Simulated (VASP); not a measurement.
# SiRu (Pm-3m) in VASP: a series of runs, part 2 of 2

VASP 6.6.1.

**4. Single point, PBE (cell and atoms relaxed tightly for response)**

Contents of INCAR:

```
PREC = Accurate
ENCUT = 520
EDIFF = 1E-6
ISMEAR = -1
SIGMA = 0.15
LREAL = False
LASPH = True
NELM = 100
ALGO = Fast
ISIF = 2
LWAVE = False
LCHARG = False
GGA = PE
NBANDS = 16
```

Contents of KPOINTS:

```
regular mesh
0
Gamma
  14 14 14
```

Contents of POSCAR:

```
SiRu
1.0
    2.9368619573      0.0000000000      0.0000000000
    0.0000000000      2.9368619573      0.0000000000
    0.0000000000      0.0000000000      2.9368619573
Si Ru
1 1
Direct
    0.5000000000      0.5000000000      0.5000000000
    0.0000000000      0.0000000000      0.0000000000
```

Potentials or basis: VASP PAW PBE potentials, release 64 (Si, Ru_pv).

On the command line:

```
cat potpaw_PBE.64/Si/POTCAR potpaw_PBE.64/Ru_pv/POTCAR > POTCAR
mpirun -np 1 vasp_std > vasp.out
```

OUTCAR:

```text
PREC = Accurate
   ENCUT = 520
   EDIFF = 1E-6
   ISMEAR = -1
   LREAL = False
   LASPH = True
   NELM = 100
   ISIF = 2
   GGA = PE

 ion  position               nearest neighbor table
   1  0.500  0.500  0.500-   2 2.54   2 2.54   2 2.54   2 2.54   2 2.54   2 2.54   2 2.54   2 2.54

   2  0.000  0.000  0.000-   1 2.54   1 2.54   1 2.54   1 2.54   1 2.54   1 2.54   1 2.54   1 2.54

  LATTYP: Found a simple cubic cell.
 ALAT       =     2.9368619573

  Lattice vectors:

 A1 = (   2.9368619573,   0.0000000000,   0.0000000000)
 A2 = (   0.0000000000,   2.9368619573,   0.0000000000)
 A3 = (   0.0000000000,   0.0000000000,   2.9368619573)

Analysis of symmetry for initial positions (statically):
=====================================================================
 Subroutine PRICEL returns:
 Original cell was already a primitive cell.

 Routine SETGRP: Setting up the symmetry group for a
 simple cubic supercell.

 Subroutine GETGRP returns: Found 48 space group operations
 (whereof 48 operations were pure point group operations)
 out of a pool of 48 trial point group operations.

The static configuration has the point symmetry O_h .

[... 161 lines left out ...]

 E-fermi :  13.1517     XC(G=0): -13.1347

 val. band max:       13.1457146599   @ k =   0.5000   0.4286   0.3571
 cond. band min:      13.2413274645   @ k =   0.5000   0.5000   0.4286
 fundamental gap:      0.0956128046
 Fermi energy:        13.1516859181

 k-point     1 :       0.0000    0.0000    0.0000
  band No.  band energies     occupation
      1     -29.7516      2.00000
      2     -29.7516      2.00000
      3     -29.7516      2.00000
      4       0.0477      2.00000
      5       8.1036      2.00000
      6       8.1036      2.00000
[... 433 lines left out ...]
      3     -29.7238      2.00000
      4       2.8387      2.00000
      5       6.8762      2.00000
      6       8.8555      2.00000
[... 8 lines left out ...]
     15      24.1823      0.00000
     16      25.1735      0.00000

 [... further k-points ...]

------------------------ aborting loop because EDIFF is reached ----------------------------------------

  FORCE on cell =-STRESS in cart. coord.  units (eV):
  Direction    XX          YY          ZZ          XY          YZ          ZX
  --------------------------------------------------------------------------------------
  -------------------------------------------------------------------------------------
  Total       -0.0127253     -0.0127253     -0.0127253      0.0000000      0.0000000     -0.0000000
  in kB       -0.8048718     -0.8048718     -0.8048718      0.0000000      0.0000000     -0.0000000
  external PRESSURE =      -0.8048718 kB  Pullay stress =       0.0000000 kB

 VOLUME and BASIS-vectors are now :
 -----------------------------------------------------------------------------
  energy-cutoff  :      520.00
  volume of cell :       25.33
      direct lattice vectors                 reciprocal lattice vectors
     2.936861957  0.000000000  0.000000000     0.340499490  0.000000000  0.000000000
     0.000000000  2.936861957  0.000000000     0.000000000  0.340499490  0.000000000
     0.000000000  0.000000000  2.936861957     0.000000000  0.000000000  0.340499490

 POSITION                                       TOTAL-FORCE (eV/Angst)
 -----------------------------------------------------------------------------------
      1.46843      1.46843      1.46843         0.000000      0.000000      0.000000
      0.00000      0.00000      0.00000         0.000000      0.000000      0.000000
 -----------------------------------------------------------------------------------
    total drift:                                0.000000      0.000000      0.000000

  FREE ENERGIE OF THE ION-ELECTRON SYSTEM (eV)
  ---------------------------------------------------
  free  energy   TOTEN  =       -15.9206908553 eV

  energy  without entropy=      -15.8932729184  energy(sigma->0) =      -15.90698189
```

OSZICAR:

```text
N       E                     dE             d eps       ncg     rms          rms(c)
DAV:   1     0.122691396997E+03    0.12269E+03   -0.10048E+04  3848   0.111E+03
DAV:   2    -0.146030123794E+02   -0.13729E+03   -0.13247E+03  4400   0.309E+02
DAV:   3    -0.166287666315E+02   -0.20258E+01   -0.20193E+01  4776   0.390E+01
DAV:   4    -0.166384016485E+02   -0.96350E-02   -0.96332E-02  4752   0.292E+00
DAV:   5    -0.166385185251E+02   -0.11688E-03   -0.11687E-03  4952   0.266E-01    0.161E+01
RMM:   6    -0.160576990380E+02    0.58082E+00   -0.22085E+00  3978   0.118E+01    0.420E+00
RMM:   7    -0.159392908633E+02    0.11841E+00   -0.20285E-01  3949   0.369E+00    0.356E+00
RMM:   8    -0.159205614464E+02    0.18729E-01   -0.37034E-02  4119   0.144E+00    0.314E-01
RMM:   9    -0.159206871152E+02   -0.12567E-03   -0.27995E-03  4403   0.404E-01    0.278E-01
RMM:  10    -0.159206890056E+02   -0.18904E-05   -0.31623E-04  4561   0.156E-01    0.778E-02
RMM:  11    -0.159206915068E+02   -0.25013E-05   -0.80074E-05  4582   0.806E-02    0.119E-02
RMM:  12    -0.159206909111E+02    0.59572E-06   -0.16337E-05  4682   0.347E-02    0.129E-02
RMM:  13    -0.159206908553E+02    0.55815E-07   -0.32115E-06  3856   0.162E-02
   1 F= -.15920691E+02 E0= -.15906982E+02  d E =-.274179E-01
```

stdout:

```text
POSCAR found type information on POSCAR SiRu
 POSCAR found :  2 types and       2 ions
 scaLAPACK will be used
 LDA part: xc-table for (Slater+PW92), standard interpolation
 POSCAR, INCAR and KPOINTS ok, starting setup
 FFT: planning ... GRIDC
 FFT: planning ... GRID_SOFT
 FFT: planning ... GRID
 WAVECAR not read
 entering main loop
```

It took 20 s on 1 thread of Intel Xeon Platinum 8488C (Sapphire Rapids), shared host; peak memory 0.17 GiB.

What came out:

```yaml
Free_energy: -15.9207 eV
Pressure: -0.1 GPa
Band_gap_on_the_k_mesh: none (metal or under the smearing width)
```

Levels at points of the mesh, in eV from the Fermi level:
```tsv
k point	band 7	band 8	band 9	band 10	band 11	band 12
(0.00, 0.00, 0.00)	-0.95	-0.95	-0.95	2.53	2.53	2.53
(0.50, 0.00, 0.00)	-3.32	-3.32	-0.63	1.07	5.43	8.61
(0.50, 0.50, 0.00)	-4.26	-2.48	-2.48	0.58	3.06	4.29
(0.50, 0.50, 0.50)	-3.35	0.69	0.69	2.73	2.73	2.73
```

**5. Summary**

| task | cell | cutoff (eV) | smearing | gap on the mesh (eV) | pressure (GPa) |
| --- | --- | --- | --- | --- | --- |
| single point | Pm-3m, 12.65 Å³/atom | 520 | gaussian 0.1 eV | none | 0.0 |
| relaxation of cell and atoms | relaxed | 600 | gaussian 0.1 eV | none | 0.0 |
| single point | cell and atoms relaxed tightly for response | 520 | fermi-dirac 0.15 eV | none | -0.1 |

Alike in all rows: level PBE; potentials or basis VASP PAW PBE potentials, release 64 (Si, Ru_pv); no spin polarisation; k mesh 14 × 14 × 14.

Total energies depend on the potentials used, so only differences within one code and one set of settings carry meaning.
